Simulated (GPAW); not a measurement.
MoSe2:

```
Mo Se
1.0
     3.28800    0.00000    0.00000
    -1.64400    2.84749    0.00000
     0.00000    0.00000   12.90000
Mo Se
2 4
Direct
  0.66667 0.33333 0.75000
  0.33333 0.66667 0.25000
  0.66667 0.33333 0.37500
  0.33333 0.66667 0.87500
  0.66667 0.33333 0.12500
  0.33333 0.66667 0.62500
```

| Property | Result |
| --- | --- |
| Program | GPAW 26.7.0 |
| Task | relaxation of cell and atoms |
| Functional | revPBE |
| Dispersion | D3(BJ) |
| Potentials or basis | the program's PAW data sets (release 1.2.1) made for this functional |
| Cutoff | 600 eV |
| Basis | pw |
| k mesh | 6 × 6 × 2 |
| Occupations | fermi-dirac, width 0.05 eV |
| Spin | no spin polarisation |

At the start: pressure 2.6 GPa; volume 20.13 Å³/atom.

Task: How do energy, volume and symmetry change on relaxing?

Result: Over 14 steps the energy falls by 36.8 meV/atom and the volume is 18.92 Å³/atom (-6.0 %); space group P6_3/mmc (No. 194, to 0.05 Å).

The path:
| step | energy change (eV) | largest force (eV/Å) | pressure (GPa) | volume (Å³) |
| --- | --- | --- | --- | --- |
| 1 | 0.0000 | 1.1789 | 2.57 | 120.78 |
| 2 | -0.0731 | 0.7918 | 0.73 | 121.06 |
| 3 | -0.1354 | 0.1115 | -2.39 | 121.30 |
| 4 | -0.1410 | 0.0381 | -2.61 | 121.05 |
| 5 | -0.1635 | 0.1559 | -2.70 | 119.29 |
| 6 | -0.1808 | 0.1964 | -1.87 | 117.17 |
| 7 | -0.1916 | 0.0932 | -0.47 | 115.37 |
| 8 | -0.1953 | 0.0187 | 0.26 | 114.89 |
| 9 | -0.1977 | 0.0911 | 0.59 | 114.77 |
| 10 | -0.2024 | 0.1707 | 0.91 | 114.57 |
| 11 | -0.2103 | 0.2245 | 1.08 | 114.11 |
| 12 | -0.2174 | 0.1734 | 0.81 | 113.58 |
| 13 | -0.2203 | 0.0650 | 0.28 | 113.46 |
| 14 | -0.2208 | 0.0061 | 0.01 | 113.52 |

Final structure:
```cif
data_structure
_symmetry_space_group_name_H-M 'P 1'
_symmetry_Int_Tables_number 1
_cell_length_a 3.2531
_cell_length_b 3.2531
_cell_length_c 12.3862
_cell_angle_alpha 90.000
_cell_angle_beta 90.000
_cell_angle_gamma 120.000
_cell_volume 113.52
loop_
_atom_site_label
_atom_site_type_symbol
_atom_site_fract_x
_atom_site_fract_y
_atom_site_fract_z
_atom_site_occupancy
Mo1 Mo 0.66667 0.33333 0.75000 1
Mo2 Mo 0.33333 0.66667 0.25000 1
Se1 Se 0.66667 0.33333 0.38549 1
Se2 Se 0.33333 0.66667 0.88549 1
Se3 Se 0.66667 0.33333 0.11451 1
Se4 Se 0.33333 0.66667 0.61451 1
```

Caveat: the k mesh is coarse; the real-space grid changes only in steps as the cell moves.

Timing: the revPBE+D3(BJ) cell relaxation behind this (6 atoms in its input) took 9.3 min (wall time) on one thread of Intel Xeon Platinum 8259CL (Skylake/Cascade Lake). The host was shared with other jobs.
